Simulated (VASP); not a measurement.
# WO2 (P4_2/mnm) in VASP: notebook, part 2 of 2

VASP 6.6.1. Earlier steps stand in the parts before.

### Step 3. Single point, PBE

INCAR

```
SYSTEM = WO2
ALGO = Fast
EDIFF = 1E-6
ENCUT = 520
GGA = PE
ISIF = 2
ISMEAR = 0
LASPH = .TRUE.
LCHARG = .TRUE.
LELF = .TRUE.
LREAL = .FALSE.
LVHAR = .TRUE.
LWAVE = .FALSE.
NBANDS = 35
NELM = 100
PREC = Accurate
SIGMA = 0.1
```

KPOINTS

```
k-points
0
G
  4 4 6
  0 0 0
```

POSCAR

```
WO2
1.0
    5.0044207292      0.0000000000      0.0000000000
    0.0000000000      5.0044207292      0.0000000000
    0.0000000000      0.0000000000      2.6867577108
W O
2 4
Direct
    0.5000000000      0.5000000000      0.0000000000
    0.0000000000      0.0000000000      0.5000000000
    0.7198670125      0.7198670125      0.5000000000
    0.2198670125      0.7801329875      0.0000000000
    0.2801329875      0.2801329875      0.5000000000
    0.7801329875      0.2198670125      0.0000000000
```

Potentials or basis: VASP PAW PBE potentials, release 64 (W_sv, O).

Launch:

```bash
cat potpaw_PBE.64/W_sv/POTCAR potpaw_PBE.64/O/POTCAR > POTCAR
mpirun -np 1 vasp_std > vasp.out
```

OUTCAR:

```text
SYSTEM = WO2
   EDIFF = 1E-6
   ENCUT = 520
   GGA = PE
   ISIF = 2
   ISMEAR = 0
   LASPH = .TRUE.
   LREAL = .FALSE.
   NELM = 100
   PREC = Accurate

 ion  position               nearest neighbor table
   1  0.500  0.500  0.000-   4 1.98   6 1.98   5 2.06   3 2.06   3 2.06   5 2.06
   2  0.000  0.000  0.500-   3 1.98   5 1.98   4 2.06   6 2.06   4 2.06   6 2.06
   3  0.720  0.720  0.500-   2 1.98   1 2.06   1 2.06
   4  0.220  0.780  0.000-   1 1.98   2 2.06   2 2.06
   5  0.280  0.280  0.500-   2 1.98   1 2.06   1 2.06
   6  0.780  0.220  0.000-   1 1.98   2 2.06   2 2.06

  LATTYP: Found a simple tetragonal cell.
 ALAT       =     5.0044207292
 C/A-ratio  =     0.5368768647

  Lattice vectors:

 A1 = (   5.0044207292,   0.0000000000,   0.0000000000)
 A2 = (   0.0000000000,   5.0044207292,   0.0000000000)
 A3 = (   0.0000000000,   0.0000000000,   2.6867577108)

Analysis of symmetry for initial positions (statically):
=====================================================================
[... 185 lines left out ...]

 val. band max:        7.4757385361   @ k =   0.2500   0.0000   0.1667
 cond. band min:       7.6437125328   @ k =   0.2500   0.2500   0.1667
 fundamental gap:      0.1679739968
 Fermi energy:         7.4922557726

 k-point     1 :       0.0000    0.0000    0.0000
  band No.  band energies     occupation
      1     -68.0854      2.00000
      2     -68.0824      2.00000
      3     -32.4821      2.00000
      4     -32.4821      2.00000
      5     -32.3409      2.00000
      6     -32.3409      2.00000
[... 901 lines left out ...]
     34      13.5081      0.00000
     35      16.4869      0.00000

------------------------ aborting loop because EDIFF is reached ----------------------------------------

  FORCE on cell =-STRESS in cart. coord.  units (eV):
  Direction    XX          YY          ZZ          XY          YZ          ZX
  --------------------------------------------------------------------------------------
  -------------------------------------------------------------------------------------
  Total        0.8515720      0.8515720      0.8318990      0.0000000      0.0000000      0.0000000
  in kB       20.2766331     20.2766331     19.8082018      0.0000000      0.0000000      0.0000000
  external PRESSURE =      20.1204893 kB  Pullay stress =       0.0000000 kB

 VOLUME and BASIS-vectors are now :
 -----------------------------------------------------------------------------
  energy-cutoff  :      520.00
  volume of cell :       67.29
      direct lattice vectors                 reciprocal lattice vectors
     5.004420729  0.000000000  0.000000000     0.199823327  0.000000000  0.000000000
     0.000000000  5.004420729  0.000000000     0.000000000  0.199823327  0.000000000
     0.000000000  0.000000000  2.686757711     0.000000000  0.000000000  0.372195824

 POSITION                                       TOTAL-FORCE (eV/Angst)
 -----------------------------------------------------------------------------------
      2.50221      2.50221      0.00000         0.000000      0.000000     -0.000000
      0.00000      0.00000      1.34338         0.000000      0.000000     -0.000000
      3.60252      3.60252      1.34338         0.013338      0.013338     -0.000000
      1.10031      3.90411      0.00000         0.013338     -0.013338      0.000000
      1.40190      1.40190      1.34338        -0.013338     -0.013338      0.000000
      3.90411      1.10031      0.00000        -0.013338      0.013338     -0.000000
 -----------------------------------------------------------------------------------
    total drift:                                0.000000     -0.000000     -0.000000

  FREE ENERGIE OF THE ION-ELECTRON SYSTEM (eV)
  ---------------------------------------------------
  free  energy   TOTEN  =       -56.9343102401 eV

  energy  without entropy=      -56.9227220393  energy(sigma->0) =      -56.92851614
```

OSZICAR:

```text
N       E                     dE             d eps       ncg     rms          rms(c)
DAV:   1     0.606323564348E+03    0.60632E+03   -0.30590E+04  1696   0.165E+03
DAV:   2    -0.198169615020E+02   -0.62614E+03   -0.60437E+03  1898   0.499E+02
DAV:   3    -0.654871395551E+02   -0.45670E+02   -0.44920E+02  1976   0.136E+02
DAV:   4    -0.662898262641E+02   -0.80269E+00   -0.80037E+00  2021   0.189E+01
DAV:   5    -0.662981321448E+02   -0.83059E-02   -0.83029E-02  2027   0.204E+00    0.468E+01
RMM:   6    -0.571327184510E+02    0.91654E+01   -0.32273E+01  2089   0.281E+01    0.159E+01
RMM:   7    -0.569532860543E+02    0.17943E+00   -0.23764E+00  2078   0.772E+00    0.109E+01
RMM:   8    -0.569370673692E+02    0.16219E-01   -0.72091E-01  2097   0.456E+00    0.220E+00
RMM:   9    -0.569335458959E+02    0.35215E-02   -0.10977E-01  2221   0.150E+00    0.333E-01
RMM:  10    -0.569340257078E+02   -0.47981E-03   -0.16487E-02  2258   0.680E-01    0.206E-01
RMM:  11    -0.569342974064E+02   -0.27170E-03   -0.24627E-03  2409   0.277E-01    0.374E-02
RMM:  12    -0.569343061250E+02   -0.87186E-05   -0.30004E-04  2277   0.111E-01    0.136E-02
RMM:  13    -0.569343089685E+02   -0.28435E-05   -0.64352E-05  2381   0.498E-02    0.361E-03
RMM:  14    -0.569343103664E+02   -0.13979E-05   -0.10330E-05  2012   0.183E-02    0.237E-03
RMM:  15    -0.569343102401E+02    0.12627E-06   -0.15086E-06  1402   0.650E-03
   1 F= -.56934310E+02 E0= -.56928516E+02  d E =-.115882E-01
```

stdout:

```text
POSCAR found type information on POSCAR W O
 POSCAR found :  2 types and       6 ions
 scaLAPACK will be used
 LDA part: xc-table for (Slater+PW92), standard interpolation
 POSCAR, INCAR and KPOINTS ok, starting setup
 FFT: planning ... GRIDC
 FFT: planning ... GRID_SOFT
 FFT: planning ... GRID
 WAVECAR not read
 entering main loop
WARNING in EDDRMM: call to ZHEGV failed, returncode =   8  4     33
```

It took 33 s on 1 thread of Intel Xeon Platinum 8488C (Sapphire Rapids), shared host; peak memory 0.19 GiB.

What came out:

```
Free energy            : -56.9343 eV
Pressure               : 2.0 GPa
Largest force          : 0.019 eV/Å
Band gap on the k mesh : none (metal or under the smearing width)
```

Forces on the atoms (eV/Å):
```
W    0.000  0.000  0.000
W    0.000  0.000  0.000
O    0.013  0.013  0.000
O    0.013 -0.013  0.000
O   -0.013 -0.013  0.000
O   -0.013  0.013  0.000
```

Caveat: the k mesh is coarse (spacing up to 0.39 Å⁻¹), so the values aren't converged.

### Step 4. Relaxation of cell and atoms, PBE

INCAR

```
  PREC = Accurate
  ENCUT = 600
  EDIFF = 1E-6
  ISMEAR = 0
  SIGMA = 0.1
  LREAL = F
  LASPH = T
  NELM = 100
  ALGO = Fast
  ISIF = 3
  LWAVE = F
  LCHARG = F
  GGA = PE
  IBRION = 2
  NSW = 90
  EDIFFG = -0.04
```

KPOINTS

```
regular mesh
0
Gamma
  4 4 6
```

POSCAR is that of step 3.

Launch:

```bash
cat potpaw_PBE.64/W_sv/POTCAR potpaw_PBE.64/O/POTCAR > POTCAR
mpirun -np 1 vasp_std > vasp.out
```

Run time: 84 s. Hardware: 1 thread of Intel Xeon Platinum 8488C (Sapphire Rapids), shared host; peak memory 0.22 GiB.

The run converged. Its results:

| Quantity | Value |
| --- | --- |
| Free energy | -56.9467 eV |
| Relaxed volume | 11.28 Å³/atom |
| Relaxed cell | a = 5.015 Å, b = 5.015 Å, c = 2.692 Å, α = 90.00°, β = 90.00°, γ = 90.00° |
| Space group after relaxing (to 0.05 Å) | P4_2/mnm (No. 136) |
| Energy gained by relaxing | 0.4 meV/atom |
| Ionic steps | 3 |
| Pressure after relaxing | 0.0 GPa |
| Largest force after relaxing | 0.007 eV/Å |
| Band gap on the k mesh | none (metal or under the smearing width) |

Forces in eV/Å, atoms in the order of the input:
```
W    0.000  0.000  0.000
W    0.000  0.000  0.000
O   -0.005 -0.005  0.000
O   -0.005  0.005  0.000
O    0.005  0.005  0.000
O    0.005 -0.005  0.000
```

The path:
```tsv
step	energy change (eV)	largest force (eV/Å)	pressure (GPa)	volume (Å³)
1	0.0000	0.0190	1.78	67.29
2	0.0067	0.0567	-3.44	68.51
3	-0.0022	0.0073	0.00	67.69
```

Final structure:
```cif
data_structure
_symmetry_space_group_name_H-M 'P 1'
_symmetry_Int_Tables_number 1
_cell_length_a 5.0145
_cell_length_b 5.0145
_cell_length_c 2.6921
_cell_angle_alpha 90.000
_cell_angle_beta 90.000
_cell_angle_gamma 90.000
_cell_volume 67.69
loop_
_atom_site_label
_atom_site_type_symbol
_atom_site_fract_x
_atom_site_fract_y
_atom_site_fract_z
_atom_site_occupancy
W1 W 0.50000 0.50000 0.00000 1
W2 W 0.00000 0.00000 0.50000 1
O1 O 0.71991 0.71991 0.50000 1
O2 O 0.21991 0.78009 0.00000 1
O3 O 0.28009 0.28009 0.50000 1
O4 O 0.78009 0.21991 0.00000 1
```

Levels at points of the mesh, in eV from the Fermi level:
| k point | band 23 | band 24 | band 25 | band 26 | band 27 | band 28 | band 29 | band 30 |
| --- | --- | --- | --- | --- | --- | --- | --- | --- |
| (0.00, 0.00, 0.00) | -3.11 | -3.11 | -2.88 | -2.88 | -0.49 | 1.33 | 1.33 | 3.49 |
| (0.50, 0.00, 0.00) | -3.64 | -3.64 | -2.13 | -2.13 | 1.59 | 1.59 | 2.16 | 2.16 |
| (0.50, 0.50, 0.00) | -3.42 | -3.42 | -3.02 | -3.02 | 1.37 | 1.37 | 2.09 | 2.09 |
| (0.00, 0.00, 0.50) | -4.27 | -4.27 | 0.34 | 0.34 | 0.98 | 0.98 | 3.98 | 3.98 |
| (0.50, 0.00, 0.50) | -3.93 | -3.93 | -1.42 | -1.42 | 1.49 | 1.49 | 3.48 | 3.48 |
| (0.50, 0.50, 0.50) | -3.64 | -3.64 | -0.24 | -0.24 | 0.57 | 0.57 | 4.01 | 4.01 |

Caveat: the k mesh is coarse (spacing up to 0.39 Å⁻¹), so the values aren't converged. The run has no spin-orbit coupling, so splittings on W are missing.

### Step 5. The runs side by side

| task | cell | k mesh | cutoff (eV) | mesh quality | gap on the mesh (eV) | pressure (GPa) | largest force (eV/Å) |
| --- | --- | --- | --- | --- | --- | --- | --- |
| single point | P4_2/mnm, 11.23 Å³/atom | 8 × 8 × 14 | 520 | not flagged | none | 1.9 | 0.03 |
| single point | P4_2/mnm, 11.21 Å³/atom | 4 × 4 × 6 | 520 | coarse | none | 2.0 | 0.02 |
| relaxation of cell and atoms | relaxed | 4 × 4 × 6 | 600 | coarse | none | 0.0 | 0.01 |

Alike in all rows: level PBE; potentials or basis VASP PAW PBE potentials, release 64 (W_sv, O); no spin polarisation; smearing gaussian 0.1 eV.

Caveats: some runs use coarse meshes.

Total energies depend on the potentials used, so only differences within one code and one set of settings carry meaning.
